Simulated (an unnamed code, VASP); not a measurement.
One calculation of GaSb2, two programs

```
Ga Sb
1.0
     5.39580    0.00000    0.00000
    -2.69790    4.67290    0.00000
     0.00000    0.00000    3.17786
Ga Sb
1 2
Cartesian
  0.0000 0.0000 0.0000
  2.6979 1.5576 1.5889
  0.0000 3.1153 1.5889
```

Alike in both runs: task relaxation of cell and atoms; functional PBE; k mesh 9 × 9 × 14; occupations gaussian, width 0.1 eV; no spin polarisation.

```csv
,VASP,unnamed code
version,VASP 6.6.1,unnamed code
potentials or method,"VASP PAW PBE potentials, release 64 (Ga_d, Sb)","scalar-relativistic, plane waves, PAW"
plane-wave cutoff (eV),600,420
valence electrons in the cell,23,43
```

The unnamed code gave:

- gap on the k mesh at the Fermi level, each at its own relaxed structure (eV): none
- relaxed volume (Å³/atom): 26.52
- relaxed cell length with the largest relative difference (Å): 3.148

Task: Estimate VASP's values.

Result: gap on the k mesh at the Fermi level, each at its own relaxed structure (eV): none; relaxed volume (Å³/atom): 26.52; relaxed cell length with the largest relative difference (Å): 3.146.

A gap of «none» marks a metal or a gap that the smearing closes. The two sets of potentials don't hold the same shells in valence.

The runs have no spin-orbit coupling, so splittings on Sb are missing.
